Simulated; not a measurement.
Equation of state of CdS

```
Cd S
1.0
     0.00000    2.75324    2.75324
     2.75324    0.00000    2.75324
     2.75324    2.75324    0.00000
Cd S
1 1
Direct
  0.00000 0.00000 0.00000
  0.50000 0.50000 0.50000
```

The cell is the one relaxed in the Materials Project (mp-370), not relaxed further here; entries there can be hypothetical.

Methods: DFT, r2SCAN, all-electron LAPW, scalar-relativistic; DFT, r2SCAN, PAW with the program's default frozen-core files, scalar-relativistic.

For LAPW: a Γ-centred 9×9×9 k mesh, Fermi–Dirac smearing of 0.02 eV, basis error target 1 meV/atom, no spin polarisation. PAW takes a cutoff of 500 eV at this cell (files made with PBE, cores remade for this functional). The runs share mesh, smearing and spin set-up. Plane-wave (PAW) pressures include the program's estimate of the Pulay term.

The cell above is scaled evenly, with fractional coordinates and shape held.

```csv
V/V(cell),V (Å³/atom),"P, LAPW (GPa)","P, PAW (GPa)","gap on the k mesh, LAPW (eV)","free energy over the lowest listed, PAW (meV/atom)"
0.9405,19.629,2.87,2.87,0.92,5.2
0.9800,20.453,-0.71,-0.71,0.92,0.0
1.0000,20.871,-2.23,-2.24,0.91,3.9
1.0200,21.288,-3.59,-3.59,0.91,11.5
1.0600,22.123,?,?,?,?
```

**Question.** Fill in the row V/V(cell) = 1.0600.

**Answer.** P, LAPW (GPa) = -5.87, P, PAW (GPa) = -5.88, gap on the k mesh, LAPW (eV) = 0.89, free energy over the lowest listed, PAW (meV/atom) = 36.4.

**Question.** What do Birch–Murnaghan fits to the pressures give?

**Answer.** LAPW: V0 = 20.27 Å³/atom, B0 = 82 GPa, B0′ = 4.6; PAW: V0 = 20.27 Å³/atom, B0 = 82 GPa, B0′ = 4.6.

PAW's V0 lies 0.00 % from the all-electron value and its B0 0.1 %. Symmetry fixes shape and coordinates here, so this is the relaxed modulus.

Time and hardware: 10 timed runs behind this (inputs of 2 atoms) took 5.5 to 20 s of wall time each (median 8.4 s), on one thread (processor not recorded). The program was a development build.
